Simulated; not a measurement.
# SnPt: properties at the relaxed cell

The task here is to estimate one member of a computed series from the others.

Program: an electronic-structure code. Level of theory: DFT r2SCAN, scalar-relativistic, plane waves, PAW. These are calculated values, not measurements.

**Starting point**

The structure is hexagonal, space group P6_3/mmc (No. 194). The conventional cell has a = 4.137 Å, b = 4.137 Å, c = 5.475 Å, α = 90.00°, β = 90.00°, γ = 120.00°. Sn (site symmetry -6m2) has 6 Pt at 2.75 Å in its first shell of neighbours. Around Pt (site symmetry -3m) lie 2 Pt at 2.74 Å and 6 Sn at 2.75 Å.

Coordinates:

```xyz
4
Lattice="4.1371 0.0000 0.0000 -2.0685 3.5828 0.0000 0.0000 0.0000 5.4747" Properties=species:S:1:pos:R:3 pbc="T T T"
Sn    0.0000    2.3886    1.3687
Sn    2.0685    1.1943    4.1060
Pt    0.0000    0.0000    0.0000
Pt    0.0000    0.0000    2.7373
```

This cell was relaxed beforehand with the same method: volume 20.29 Å³/atom, gap on the mesh none (metal).

Set-up of the first run:

input.yaml

```yaml
crystal:
  lattice:
    - [4.0953015038, 0.0, 0.0]
    - [-2.0476507519, 3.5466351384, 0.0]
    - [0.0, 0.0, 5.4193861563]
  atoms:
    - { symbol: Sn, position: [0.3333333333, 0.6666666667, 0.25] }
    - { symbol: Sn, position: [0.6666666667, 0.3333333333, 0.75] }
    - { symbol: Pt, position: [0.0, 0.0, 0.0] }
    - { symbol: Pt, position: [0.0, 0.0, 0.5] }
basis:
  ecutwfc: 500
kpoints:
  mp_grid: { grid: [12, 12, 8] }
hamiltonian:
  xc: r2scan
scf:
  occupations: { method: gaussian, width: 0.1 }
output:
  forces: true
  stress: true
  eigenvalues: true
relax:
  adjacent_minimum: "off"
  f_tol: 0.01
  max_steps: 30
  cell: { stress_tol: 0.1, fix: [volume] }
```

On the command line:

```bash
dft run input.yaml --threads 1 --pin off --max-ram 2560MiB --backend cpu --events-out ev --progress --plain --runs-dir out
```

Among the steps run: Point at V/V0 = 0.97; Volume × 1.03; The cell scaled to 0.94 of its volume; The cell scaled to 1.06 of its volume; Point at V/V0 = 0.91; Volume × 1.10; Volume × 0.88.

One table of the session follows, with a row left open; its other results are not shown here.

It belongs to the step «Fit of the equation of state». 

| volume (Å³/atom) | energy above the lowest point (meV/atom) | pressure (GPa) |
| --- | --- | --- |
| 17.853 | 171.0 | 25.64 |
| 18.461 | 89.9 | 17.37 |
| 19.070 | 37.4 | 10.48 |
| 19.679 | 8.8 | 4.76 |
| 20.287 | 0.0 | 0.00 |
| 20.896 | 7.7 | -3.93 |
| 21.504 | ? | ? |
| 22.316 | 74.5 | -10.58 |

**Question.** Estimate the row for volume (Å³/atom) = 21.504.

Worked estimate for «energy above the lowest point (meV/atom)». A straight line through the neighbours (20.896, 7.7) and (22.316, 74.5) gives 7.7 + (74.5 − 7.7) × (21.504 − 20.896) / (22.316 − 20.896) = 36.3; a parabola fitted to 3 rows on both sides gives 27.9.

**Answer.** energy above the lowest point (meV/atom): 29.1; pressure (GPa): -7.17. In «energy above the lowest point (meV/atom)» the line misses by +7.2 and the parabola by -1.2.

Wall-clock times with 4 atoms in the input, where recorded: r2SCAN fixed-volume relaxation (7 runs), 2.3 to 3.5 min each; r2SCAN cell relaxation, 3.6 min. They ran on one thread of Arm Neoverse V1. Each time covers all that its run computed. The hosts were shared, and the program was a development build.
